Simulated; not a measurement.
**NbN, one cell by several methods**

```
Nb N
1.0
     2.88049    0.00000    0.00000
    -1.44025    2.49458    0.00000
     0.00000    0.00000    2.73353
Nb N
1 1
Direct
  0.00000 0.00000 0.50000
  0.66667 0.33333 0.00000
```

Atoms are numbered in the order listed.

The geometry is COD entry 1539262, unchecked; take it as a test cell. The listed cell was then made from it by scaling, straining or moving an atom.

All numbers are computed: DFT, PBE, PAW with the program's default frozen-core files, scalar-relativistic; DFT, PBE, all-electron LAPW, scalar-relativistic.

For PAW: a Γ-centred 16×16×15 k mesh, Fermi–Dirac smearing of 0.05 eV, cutoff 420 eV, no spin polarisation. LAPW targets a basis error of 0.25 meV/atom. The runs share mesh, smearing and spin set-up. Plane-wave (PAW) pressures include the program's estimate of the Pulay term.

Stress and pressure are positive in compression.

The change that made this cell: volume scaled by 0.9405.

PAW results:

| quantity | PAW |
| --- | --- |
| pressure (GPa) | 43.91 |
| stress xx (GPa) | 35.95 |
| stress zz (GPa) | 59.84 |

Q: What does full-potential LAPW give for the same quantities?

A: 
```tsv
quantity	LAPW
pressure (GPa)	43.95
stress xx (GPa)	35.99
stress zz (GPa)	59.87
```

Cost: of two timed runs behind this (inputs of 2 atoms), the shorter needed 8.1 s of wall time and the longer 82 s, on one thread (processor not recorded). The program was a development build.
